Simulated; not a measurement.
Write the native input for the program that does the following.

* Task: single point
* Functional: PBE
* Potentials or basis: built-in PAW
* Cutoff: 420 eV (not typed: the program's choice for these potentials)
* k mesh: 5 × 5 × 5
* Occupations: fermi-dirac, width 0.05 eV
* Spin: no spin polarisation

Crystal: Sr3AsN.

```
Sr As N
1.0
     5.09567    0.00000    0.00000
     0.00000    5.09567    0.00000
     0.00000    0.00000    5.09567
Sr As N
3 1 1
Direct
  0.50000 0.50000 0.00000
  0.50000 0.00000 0.50000
  0.00000 0.50000 0.50000
  0.00000 0.00000 0.00000
  0.50000 0.50000 0.50000
```

The cell comes from a database or a generator and needn't be the stable form of this composition.

One way to write it, as run:

input.yaml

```yaml
crystal:
  lattice:
    - [5.09566939, 0.0, 0.0]
    - [0.0, 5.09566939, 0.0]
    - [0.0, 0.0, 5.09566939]
  atoms:
    - { symbol: Sr, position: [0.5, 0.5, 0.0] }
    - { symbol: Sr, position: [0.5, 0.0, 0.5] }
    - { symbol: Sr, position: [0.0, 0.5, 0.5] }
    - { symbol: As, position: [0.0, 0.0, 0.0] }
    - { symbol: "N", position: [0.5, 0.5, 0.5] }
hamiltonian:
  xc: pbe
  pseudopotentials: { kind: paw }
kpoints:
  mp_grid: { grid: [5, 5, 5] }
scf:
  occupations: { method: fermi_dirac, width: 0.05 }
output:
  forces: true
  stress: true
  eigenvalues: true
```

Potentials or basis: built-in PAW.

The run is started by

```bash
$ dft run input.yaml --threads 2 --pin off --max-ram 5120MiB --backend cpu --events-out ev --progress --plain --runs-dir out
```

It gave:

| Item | Value |
| --- | --- |
| Pressure | 0.5 GPa |
| Band gap on the k mesh | 0.48 eV, direct |

Caveat: odd divisions of the mesh miss points on the zone boundary, where band edges often lie, so the gap on the mesh can be too wide.

Run time: 1.4 s on 2 threads of Arm Neoverse V1 (shared host), peak memory 0.38 GiB.
